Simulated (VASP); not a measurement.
# GaAs (P6_3mc) in VASP: further runs

The runs below take GaAs through relaxation of cell and atoms, with PBE.

Program: VASP 6.6.1. These are calculated values, not measurements. Logs are shortened: lines on timing, memory, paths and dates and some standing lists are left out, and cuts for length are marked.

## (1) The crystal as given

The structure is hexagonal, space group P6_3mc (No. 186). Conventional cell: a = 3.994 Å, b = 3.994 Å, c = 6.586 Å, α = 90.00°, β = 90.00°, γ = 120.00°. Around As (site symmetry 3m) lie 4 Ga at 2.45 to 2.46 Å. Ga (site symmetry 3m) has 4 As at 2.45 to 2.46 Å as nearest neighbours.

Measurements of this composition are mostly on another form, of space group No. 216.

## (2) Relaxation of cell and atoms, PBE

Contents of INCAR:

```
PREC = Accurate
ENCUT = 580
EDIFF = 1E-7
ISMEAR = -1
SIGMA = 0.05
LREAL = False
LASPH = True
NELM = 100
ALGO = Fast
ISIF = 3
LWAVE = False
LCHARG = False
GGA = PE
IBRION = 2
NSW = 40
EDIFFG = -0.02
```

Contents of KPOINTS:

```
regular mesh
0
Gamma
  8 8 4
```

Contents of POSCAR:

```
GaAs
1.0
    3.9935904432      0.0000000000      0.0000000000
   -1.9967952216      3.4585507761      0.0000000000
    0.0000000000      0.0000000000      6.5861091900
As Ga
2 2
Direct
    0.6666666667      0.3333333333      0.8740159000
    0.3333333333      0.6666666667      0.3740159000
    0.6666666667      0.3333333333      0.4999841000
    0.3333333333      0.6666666667      0.9999841000
```

Potentials or basis: VASP PAW PBE potentials, release 64 (As, Ga).

Launch:

```console
$ cat potpaw_PBE.64/As/POTCAR potpaw_PBE.64/Ga/POTCAR > POTCAR
$ mpirun -np 1 vasp_std > vasp.out
```

OUTCAR:

```text
PREC = Accurate
   ENCUT = 580
   EDIFF = 1E-7
   ISMEAR = -1
   LREAL = False
   LASPH = True
   NELM = 100
   ISIF = 3
   GGA = PE
   IBRION = 2
   NSW = 40
   EDIFFG = -0.02

 ion  position               nearest neighbor table
   1  0.667  0.333  0.874-   4 2.45   4 2.45   4 2.45   3 2.46
   2  0.333  0.667  0.374-   3 2.45   3 2.45   3 2.45   4 2.46
   3  0.667  0.333  0.500-   2 2.45   2 2.45   2 2.45   1 2.46
   4  0.333  0.667  1.000-   1 2.45   1 2.45   1 2.45   2 2.46

  LATTYP: Found a hexagonal cell.
 ALAT       =     3.9935904432
 C/A-ratio  =     1.6491699096

  Lattice vectors:

 A1 = (   3.9935904432,   0.0000000000,   0.0000000000)
 A2 = (  -1.9967952216,   3.4585507761,   0.0000000000)
 A3 = (   0.0000000000,   0.0000000000,   6.5861091900)

Analysis of symmetry for initial positions (statically):
=====================================================================
 Subroutine PRICEL returns:
 Original cell was already a primitive cell.

 Routine SETGRP: Setting up the symmetry group for a
 hexagonal supercell.

 Subroutine GETGRP returns: Found 12 space group operations
 (whereof  6 operations were pure point group operations)
 out of a pool of 24 trial point group operations.

The static configuration has the point symmetry C_3v.
 The point group associated with its full space group is C_6v.

Analysis of symmetry for dynamics (positions and initial velocities):
=====================================================================
 Subroutine PRICEL returns:
 Original cell was already a primitive cell.

 Routine SETGRP: Setting up the symmetry group for a
 hexagonal supercell.

 Subroutine GETGRP returns: Found 12 space group operations
 (whereof  6 operations were pure point group operations)
 out of a pool of 24 trial point group operations.

The dynamic configuration has the point symmetry C_3v.
 The point group associated with its full space group is C_6v.

 Subroutine INISYM returns: Found 12 space group operations
 (whereof  6 operations are pure point group operations),
 and found     1 'primitive' translations

----------------------------------------------------------------------------------------

                                     Primitive cell

  volume of cell :      90.9676

  direct lattice vectors                    reciprocal lattice vectors
     3.993590443  0.000000000  0.000000000     0.250401240  0.144569223  0.000000000
    -1.996795222  3.458550776  0.000000000     0.000000000  0.289138447  0.000000000
     0.000000000  0.000000000  6.586109190     0.000000000  0.000000000  0.151834713

  length of vectors
     3.993590443  3.993590443  6.586109190     0.289138447  0.289138447  0.151834713

  position of ions in fractional coordinates (direct lattice)
     0.666666667  0.333333333  0.874015900
     0.333333333  0.666666667  0.374015900
     0.666666667  0.333333333  0.499984100
     0.333333333  0.666666667  0.999984100

  ion indices of the primitive-cell ions
   primitive index   ion index
                 1           1
                 2           2
                 3           3
                 4           4

----------------------------------------------------------------------------------------

 KPOINTS: regular mesh

Automatic generation of k-mesh.
 Grid dimensions read from file:
 generate k-points for:    8    8    4

 Generating k-lattice:

  Cartesian coordinates                     Fractional coordinates (reciprocal lattice)
     0.031300155  0.018071153  0.000000000     0.125000000  0.000000000  0.000000000
     0.000000000  0.036142306  0.000000000     0.000000000  0.125000000  0.000000000
     0.000000000  0.000000000  0.037958678     0.000000000  0.000000000  0.250000000

  Length of vectors
     0.036142306  0.036142306  0.037958678

  Shift w.r.t. Gamma in fractional coordinates (k-lattice)
     0.000000000  0.000000000  0.000000000

 Subroutine IBZKPT returns following result:
 ===========================================

 Found     30 irreducible k-points:

 Following reciprocal coordinates:
            Coordinates               Weight
  0.000000  0.000000  0.000000      1.000000
  0.125000  0.000000  0.000000      6.000000
  0.250000  0.000000  0.000000      6.000000
  0.375000  0.000000  0.000000      6.000000
  0.500000  0.000000  0.000000      3.000000
  0.125000  0.125000  0.000000      6.000000
[... 16 lines left out ...]
  0.250000  0.000000  0.500000      6.000000
  0.375000  0.000000  0.500000      6.000000
 [... further k-points ...]
   k-points           NKPTS =     30   k-points in BZ     NKDIM =     30   number of bands    NBANDS=     12
   number of dos      NEDOS =    301   number of ions     NIONS =      4
   total plane-waves  NPLWV =  55296
   dimension x,y,z NGX =    32 NGY =   32 NGZ =   54
   dimension x,y,z NGXF=    64 NGYF=   64 NGZF=  108
   ions per type =               2   2
   NGX,Y,Z   is equivalent  to a cutoff of  13.32, 13.32, 13.63 a.u.
   NGXF,Y,Z  is equivalent  to a cutoff of  26.64, 26.64, 27.26 a.u.
 SYSTEM =  unknown system
   PREC   = accura    normal or accurate (medium, high low for compatibility)
   ISTART =      0    job   : 0-new  1-cont  2-samecut
   ICHARG =      2    charge: 1-file 2-atom 10-const
   ISPIN  =      1    spin polarized calculation?
   LNONCOLLINEAR =      F non collinear calculations
   LSORBIT =      F    spin-orbit coupling
   LASPH  =      T    aspherical Exc in radial PAW
   ENCUT  =  580.0 eV  42.63 Ry    6.53 a.u.   7.84  7.84 12.93*2*pi/ulx,y,z
   NELM   =    100;   NELMIN=  2; NELMDL= -5     # of ELM steps
   EDIFF  = 0.1E-06   stopping-criterion for ELM
   LREAL  =      F    real-space projection
   EDIFFG = -.2E-01   stopping-criterion for IOM
   NSW    =     40    number of steps for IOM
   IBRION =      2    ionic relax: 0-MD 1-quasi-New 2-CG
   NFREE  =      1    steps in history (QN), initial steepest desc. (CG)
   ISIF   =      3    stress and relaxation
   ISYM   =      2    0-nonsym 1-usesym 2-fastsym
   POTIM  = 0.5000    time-step for ionic-motion
   TEBEG  =    0.0;   TEEND  =   0.0 temperature during run
   PSTRESS=    0.0 pullay stress
   NELECT =      16.0000    total number of electrons
   NUPDOWN=      -1.0000    fix difference up-down
   EMIN   =  10.00;   EMAX   =-10.00  energy-range for DOS
   EFERMI =   0.00;   METHOD = LEGACY
   ISMEAR =    -1;   SIGMA  =   0.05  broadening in eV -4-tet -1-fermi 0-gaus
   EFERMI_NEDOS =   21; number of points for ismear=-14 and -15
   IALGO  =     68    algorithm
   IMIX   =      4    mixing-type and parameters
     AMIX     =   0.40;   BMIX     =  1.00
     AMIX_MAG =   1.60;   BMIX_MAG =  1.00
  volume/ion in A,a.u.               =      22.74       153.47
  Fermi-wavevector in a.u.,A,eV,Ry     =   0.917246  1.733344 11.447136  0.841341
  Thomas-Fermi vector in A             =   2.042193
   LORBIT       =      0    0 simple, 1 ext, 2 COOP (PROOUT), +10 PAW based schemes
   GGA     = PE    functional components
   LHFCALC =     F    Hartree Fock is set to
   AEXX    =    0.0000 exact exchange contribution
   IVDW    =     0    specifies the selected vdW correction
   LEPSILON=     F    determine dielectric tensor
   LRPA    =     F    only Hartree local field effects (RPA)
 conjugate gradient relaxation of ions
 non-spin polarized calculation
 RMM-DIIS sequential band-by-band and
  energy-cutoff  :      580.00
  volume of cell :       90.97
 maximum number of plane-waves:      2900
 NGX is ok and might be reduce to    32
   NGX = 15   NGY = 15   NGZ = 25

--------------------------------------- Ionic step        1  -------------------------------------------

 number of electron      15.9999999 magnetization

 Free energy of the ion-electron system (eV)
  ---------------------------------------------------
  ext. energy  EPLUGINS =         0.00000000
  ---------------------------------------------------
  free energy    TOTEN  =       -16.47879808 eV

  energy without entropy =      -16.47876155  energy(sigma->0) =      -16.47877981

------------------------ aborting loop because EDIFF is reached ----------------------------------------

  FORCE on cell =-STRESS in cart. coord.  units (eV):
  Direction    XX          YY          ZZ          XY          YZ          ZX
  --------------------------------------------------------------------------------------
  -------------------------------------------------------------------------------------
  Total        1.9922207      1.9922207      1.9100699      0.0000000      0.0000000      0.0000000
  in kB       35.0882272     35.0882272     33.6413365      0.0000000      0.0000000      0.0000000
  external PRESSURE =      34.6059303 kB  Pullay stress =       0.0000000 kB
[... 61 lines left out ...]
  energy  without entropy=      -16.5181514777  energy(sigma->0) =      -16.51860681

--------------------------------------- Ionic step        3  -------------------------------------------

 number of electron      16.0000001 magnetization

 Free energy of the ion-electron system (eV)
  ---------------------------------------------------
  ext. energy  EPLUGINS =         0.00000000
  ---------------------------------------------------
  free energy    TOTEN  =       -16.52646752 eV

  energy without entropy =      -16.52591216  energy(sigma->0) =      -16.52618984

 E-fermi :   2.4920     XC(G=0):  -8.9490

 val. band max:        2.3871687813   @ k =   0.0000   0.0000   0.0000
 cond. band min:       2.5487434805   @ k =   0.0000   0.0000   0.0000
 fundamental gap:      0.1615746992
 Fermi energy:         2.4919858588

 k-point     1 :       0.0000    0.0000    0.0000
  band No.  band energies     occupation
      1     -10.0249      2.00000
      2      -8.5404      2.00000
      3      -4.0299      2.00000
      4       1.2245      2.00000
      5       1.2245      2.00000
      6       2.2061      1.99345
      7       2.3872      1.78109
      8       2.3872      1.78109
      9       2.5487      0.48642
     10       3.0132      0.00006
     11       5.8982      0.00000
     12       5.8982      0.00000
[... 331 lines left out ...]
 k-point    24 :       0.3750    0.0000    0.5000
  band No.  band energies     occupation
      1      -8.4722      2.00000
      2      -8.4722      2.00000
      3      -3.5969      2.00000
      4      -3.5969      2.00000
      5       0.1871      2.00000
      6       0.1871      2.00000
      7       0.5823      2.00000
      8       0.5823      2.00000
      9       3.8867      0.00000
     10       3.8867      0.00000
     11       5.7111      0.00000
     12       5.7111      0.00000

 [... further k-points ...]

------------------------ aborting loop because EDIFF is reached ----------------------------------------

  FORCE on cell =-STRESS in cart. coord.  units (eV):
  Direction    XX          YY          ZZ          XY          YZ          ZX
  --------------------------------------------------------------------------------------
  -------------------------------------------------------------------------------------
  Total        0.0026053      0.0026053      0.0101633      0.0000000     -0.0000000      0.0000000
  in kB        0.0436581      0.0436581      0.1703127      0.0000000     -0.0000000      0.0000000
  external PRESSURE =       0.0858763 kB  Pullay stress =       0.0000000 kB
[... 19 lines left out ...]
  FREE ENERGIE OF THE ION-ELECTRON SYSTEM (eV)
  ---------------------------------------------------
  free  energy   TOTEN  =       -16.5264675223 eV

  energy  without entropy=      -16.5259121554  energy(sigma->0) =      -16.52618984

 reached required accuracy - stopping structural energy minimisation
```

Run time: 65 s. Hardware: 1 thread of AMD EPYC 9R45 (Zen 5), shared host; peak memory 0.22 GiB.

What came out:

| Item | Value |
| --- | --- |
| Free energy | -16.5265 eV |
| Relaxed volume | 23.90 Å³/atom |
| Relaxed cell | a = 4.061 Å, b = 4.061 Å, c = 6.693 Å, α = 90.00°, β = 90.00°, γ = 120.00° |
| Space group after relaxing (to 0.05 Å) | P6_3mc (No. 186) |
| Energy gained by relaxing | 11.9 meV/atom |
| Ionic steps | 3 |
| Pressure after relaxing | 0.0 GPa |
| Largest force after relaxing | 0.013 eV/Å |
| Band gap on the k mesh | 0.16 eV, direct |

Forces in eV/Å, atoms in the order of the input:
```
As   0.000  0.000  0.013
As   0.000  0.000  0.013
Ga   0.000  0.000 -0.013
Ga   0.000  0.000 -0.013
```

The path:
| step | energy change (eV) | largest force (eV/Å) | pressure (GPa) | volume (Å³) |
| --- | --- | --- | --- | --- |
| 1 | 0.0000 | 0.0178 | 3.46 | 90.97 |
| 2 | -0.0403 | 0.0214 | -1.17 | 97.59 |
| 3 | -0.0477 | 0.0128 | 0.01 | 95.61 |

Final structure:
```
CELL_PARAMETERS angstrom
4.06132 0.00000 0.00000
-2.03066 3.51721 0.00000
0.00000 0.00000 6.69320
ATOMIC_POSITIONS crystal
As 0.66667 0.33333 0.87392
As 0.33333 0.66667 0.37392
Ga 0.66667 0.33333 0.50008
Ga 0.33333 0.66667 0.00008
```

## (3) Relaxation of cell and atoms, PBE

Contents of INCAR:

```
SYSTEM = GaAs
  ALGO = Normal
  EDIFF = 1E-6
  EDIFFG = -0.01
  ENCUT = 600
  GGA = PE
  IBRION = 2
  ISIF = 3
  ISMEAR = -1
  LASPH = .TRUE.
  LCHARG = .FALSE.
  LREAL = .FALSE.
  LWAVE = .FALSE.
  NELM = 80
  NSW = 40
  PREC = Accurate
  SIGMA = 0.05
```

Contents of KPOINTS:

```
k-points
0
G
  8 8 4
  0 0 0
```

POSCAR is that of step 2.

Potentials or basis: VASP PAW PBE potentials, release 64 (As, Ga_d).

Launch:

```console
$ cat potpaw_PBE.64/As/POTCAR potpaw_PBE.64/Ga_d/POTCAR > POTCAR
$ mpirun -np 1 vasp_std > vasp.out
```

OUTCAR:

```text
SYSTEM = GaAs
   EDIFF = 1E-6
   EDIFFG = -0.01
   ENCUT = 600
   GGA = PE
   IBRION = 2
   ISIF = 3
   ISMEAR = -1
   LASPH = .TRUE.
   LREAL = .FALSE.
   NELM = 80
   NSW = 40
   PREC = Accurate

 ion  position               nearest neighbor table
   1  0.667  0.333  0.874-   4 2.45   4 2.45   4 2.45   3 2.46
   2  0.333  0.667  0.374-   3 2.45   3 2.45   3 2.45   4 2.46
   3  0.667  0.333  0.500-   2 2.45   2 2.45   2 2.45   1 2.46
   4  0.333  0.667  1.000-   1 2.45   1 2.45   1 2.45   2 2.46

  LATTYP: Found a hexagonal cell.
 ALAT       =     3.9935904432
 C/A-ratio  =     1.6491699096

  Lattice vectors:

 A1 = (   3.9935904432,   0.0000000000,   0.0000000000)
 A2 = (  -1.9967952216,   3.4585507761,   0.0000000000)
[... 340 lines left out ...]
  ext. energy  EPLUGINS =         0.00000000
  ---------------------------------------------------
  free energy    TOTEN  =       -16.49959847 eV

  energy without entropy =      -16.49903893  energy(sigma->0) =      -16.49931870

 E-fermi :   3.6712     XC(G=0):  -9.3597

 val. band max:        3.5676001541   @ k =   0.0000   0.0000   0.0000
 cond. band min:       3.7268002646   @ k =   0.0000   0.0000   0.0000
 fundamental gap:      0.1592001105
 Fermi energy:         3.6711763502

 k-point     1 :       0.0000    0.0000    0.0000
  band No.  band energies     occupation
      1     -11.3189      2.00000
      2     -11.2550      2.00000
      3     -11.2523      2.00000
      4     -11.2523      2.00000
      5     -11.2416      2.00000
      6     -11.2416      2.00000
[... 589 lines left out ...]
     21       6.8694      0.00000
     22       6.8694      0.00000

 [... further k-points ...]

------------------------ aborting loop because EDIFF is reached ----------------------------------------

  FORCE on cell =-STRESS in cart. coord.  units (eV):
  Direction    XX          YY          ZZ          XY          YZ          ZX
  --------------------------------------------------------------------------------------
  -------------------------------------------------------------------------------------
  Total        0.0286377      0.0286377      0.0102971      0.0000000      0.0000000      0.0000000
  in kB        0.4830986      0.4830986      0.1737044      0.0000000      0.0000000      0.0000000
  external PRESSURE =       0.3799672 kB  Pullay stress =       0.0000000 kB
[... 19 lines left out ...]
  FREE ENERGIE OF THE ION-ELECTRON SYSTEM (eV)
  ---------------------------------------------------
  free  energy   TOTEN  =       -16.4995984689 eV

  energy  without entropy=      -16.4990389335  energy(sigma->0) =      -16.49931870

 reached required accuracy - stopping structural energy minimisation
```

OSZICAR:

```text
N       E                     dE             d eps       ncg     rms          rms(c)
DAV:   1     0.251953777502E+03    0.25195E+03   -0.18922E+04  1320   0.251E+03
DAV:   2     0.119517280186E+02   -0.24000E+03   -0.23552E+03  1424   0.506E+02
DAV:   3    -0.159099058434E+02   -0.27862E+02   -0.27502E+02  1590   0.133E+02
[... 37 lines left out ...]
       N       E                     dE             d eps       ncg     rms          rms(c)
DAV:   1    -0.164995966723E+02   -0.12184E-04   -0.21828E-03  1476   0.336E-01    0.148E-02
DAV:   2    -0.164996002866E+02   -0.36144E-05   -0.85455E-05  1752   0.926E-02    0.773E-03
DAV:   3    -0.164995986329E+02    0.16537E-05   -0.49183E-06  1532   0.290E-02    0.199E-03
DAV:   4    -0.164995984689E+02    0.16400E-06   -0.10695E-06   792   0.123E-02
   5 F= -.16499598E+02 E0= -.16499319E+02  d E =-.141219E-04
```

Wall time 2.4 min (1 thread of AMD EPYC 9R45 (Zen 5), shared host); peak memory 0.23 GiB.

What came out:

| Quantity | Value |
| --- | --- |
| Free energy | -16.4996 eV |
| Relaxed volume | 23.74 Å³/atom |
| Relaxed cell | a = 4.052 Å, b = 4.052 Å, c = 6.679 Å, α = 90.00°, β = 90.00°, γ = 120.00° |
| Space group after relaxing (to 0.05 Å) | P6_3mc (No. 186) |
| Energy gained by relaxing | 8.9 meV/atom |
| Ionic steps | 5 |
| Pressure after relaxing | 0.0 GPa |
| Band gap on the k mesh | 0.16 eV, direct |

Step by step:
| step | energy change (eV) | largest force (eV/Å) | pressure (GPa) | volume (Å³) |
| --- | --- | --- | --- | --- |
| 1 | 0.0000 | 0.0149 | 2.89 | 90.97 |
| 2 | -0.0315 | 0.0176 | -0.85 | 96.48 |
| 3 | -0.0354 | 0.0102 | -0.02 | 95.05 |
| 4 | -0.0354 | 0.0100 | 0.10 | 94.97 |
| 5 | -0.0354 | 0.0014 | 0.04 | 94.98 |

Final structure:
```
CELL_PARAMETERS angstrom
4.05201 0.00000 0.00000
-2.02600 3.50914 0.00000
0.00000 0.00000 6.67946
ATOMIC_POSITIONS crystal
As 0.66667 0.33333 0.87401
As 0.33333 0.66667 0.37401
Ga 0.66667 0.33333 0.49999
Ga 0.33333 0.66667 0.99999
```

As with any semilocal functional, this PBE gap is likely too small.
